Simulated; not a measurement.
# Pressure series of CuI (P6_3mc)

```yaml
crystal:
  lattice:
    - [4.24580, 0.00000, 0.00000]
    - [-2.12290, 3.67697, 0.00000]
    - [0.00000, 0.00000, 7.00131]
  atoms:
    - { symbol: Cu, position: [0.33333, 0.66667, 0.00652] }
    - { symbol: Cu, position: [0.66667, 0.33333, 0.50652] }
    - { symbol: I, position: [0.33333, 0.66667, 0.37848] }
    - { symbol: I, position: [0.66667, 0.33333, 0.87848] }
```

This is the zero-pressure cell under r²SCAN. Cell and atoms are relaxed by PAW (default files of the program, cutoff 500 eV, stress met within about 0.05 GPa) at each pressure, in this structure whether or not another phase would take over; P is the pressure reached, less that of this cell. Levels come from r²SCAN, PAW on the program's default frozen-core files (fitted under PBE), scalar-relativistic; k mesh 6×6×4, fixed occupations, cutoff 500 eV. Conduction levels are in eV over the valence top (at Γ), at fixed fractional wave vectors.

```tsv
P (GPa)	V/V₀	c/a	Γ	A ∥ z	L (oblique)	M ⊥ z
-1.97	1.0536	1.6443	1.566	2.710	2.844	2.988
0.00	1.0000	1.6490	1.715	2.819	2.832	2.952
2.00	0.9597	1.6526	1.843	2.903	2.814	2.915
3.99	0.9273	1.6569	1.953	2.974	2.792	2.883
6.98	?	?	?	?	?	?
9.98	0.8567	1.6697	2.221	3.139	2.718	2.793
15.01	0.8146	1.6823	2.389	3.255	2.646	2.733
```

Problem. Fit the third-order Birch-Murnaghan equation to the rows shown.

Solution. With f = [(V₀/V)^(2/3) − 1]/2, the normalised pressure F = P/[3f(1 + 2f)^(5/2)] is 41.9 GPa at f = -0.0171, 44.7 GPa at f = 0.0139, 45.4 GPa at f = 0.0258, 47.3 GPa at f = 0.0543, 48.6 GPa at f = 0.0732. The line F = B₀[1 + (3/2)(B′ − 4)f] gives B₀ = 43.4 GPa and B′ = 5.1.

Problem. What are the volume deformation potentials and pressure coefficients of these levels at zero pressure?

Solution. 

```csv
level,dE/dlnV (eV),dE/dP = −(dE/dlnV)/B₀ (meV/GPa),mean slope up to 2.0 GPa (meV/GPa)
Γ,-3.00,69.2,63.9
A ∥ z,-2.05,47.3,42.1
L (oblique),0.34,-7.9,-8.7
M ⊥ z,0.80,-18.4,-18.2
```

dE/dlnV is the slope of a cubic fit in ln V at V₀. The last column is read from two rows and shows how the slope bends with pressure.

Problem. Fill the row at 6.98 GPa.

Solution. The fits give V/V₀ = 0.8881 and Γ = 2.099 eV. Computed: V/V₀ = 0.8882, c/a = 1.6634, Γ = 2.097, A ∥ z = 3.063, L (oblique) = 2.756, M ⊥ z = 2.836.

Keep in mind: no other phase was computed; many crystals of this kind change structure within this range, and rows or crossings beyond such a change describe a metastable lattice; frozen-core PAW files fitted under PBE, their cores solved anew for the functional of the run; no spin-orbit coupling on heavy atoms; semilocal gaps are low, and the spacing of valleys can be off by tenths of an eV; levels are read at fixed fractional k, so an edge that moves off these points is missed.

Timing: 14 timed runs behind this (inputs of 4 atoms) took 17 s to 2.6 min of wall time each (median 40 s), on one thread of Intel Xeon Platinum 8488C (Sapphire Rapids). Launch command: `dft run input.yaml --threads 1 --pin off --max-ram 3072MiB --backend cpu --events-out ev --progress --plain --runs-dir out`. The hosts were shared with other jobs. The program was a development build.
